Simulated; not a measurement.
FeAgO2:

```
CELL_PARAMETERS angstrom
1.51955 0.87731 6.19667
-1.51955 0.87731 6.19667
0.00000 -1.75463 6.19667
ATOMIC_POSITIONS crystal
Ag 0.00000 0.00000 0.00000
Fe 0.50000 0.50000 0.50000
O 0.88880 0.88880 0.88880
O 0.11120 0.11120 0.11120
```

| Item | Value |
| --- | --- |
| Program | unnamed code |
| Task | relaxation of cell and atoms |
| Functional | revPBE |
| Potentials or basis | built-in PAW |
| Cutoff | 420 eV (not typed: the program's choice for these potentials) |
| k mesh | 10 × 10 × 10 |
| Occupations | fermi-dirac, width 0.05 eV |
| Spin | collinear spin, ferromagnetic start |
| Starting moments | [0.0, 3.0, 0.0, 0.0] μB |

At the start: volume 12.39 Å³/atom.

Task: How do energy, volume and symmetry change on relaxing?

Result: It ends after 7 steps and the volume is 13.13 Å³/atom (+5.9 %); space group R-3m (No. 166, to 0.05 Å); moment 4.94 μB per cell.

The path:
```csv
step,energy change (eV),largest force (eV/Å),volume (Å³)
1,0.0000,0.0864,49.57
2,-0.0522,0.0981,51.37
3,-0.0588,0.0048,52.30
4,-0.0586,0.0004,52.37
5,-0.0694,0.0015,52.37
6,-0.0692,0.0017,52.50
7,-0.0696,0.0016,52.50
```

Final structure:
```
Ag Fe O
1.0
     1.54785    0.89365    6.32604
    -1.54785    0.89365    6.32604
     0.00000   -1.78730    6.32604
Ag Fe O
1 1 2
Direct
  0.00000 0.00000 0.00000
  0.50000 0.50000 0.50000
  0.88857 0.88857 0.88857
  0.11143 0.11143 0.11143
```

Caveat: the plane-wave basis is chosen anew once the cell has moved, so the energies of steps on either side of that aren't comparable; the pressure holds a Pulay correction of +0.5 GPa for the finite cutoff; a cell with one magnetic atom can't hold antiferromagnetic order, which such compounds often take; the PAW data sets come from PBE, with cores solved anew for the run's functional, which leaves a small shift of forces and pressure.

Time and hardware: the revPBE cell relaxation behind this (4 atoms in its input) took 25 s of wall time on 2 threads of AMD EPYC 9R45 (Zen 5), with a peak memory of 0.63 GiB. The command was `dft run input.yaml --threads 2 --pin off --max-ram 5632MiB --backend cpu --events-out ev --progress --plain --runs-dir out`. The host was shared, so the time is rough. The program was a development build.
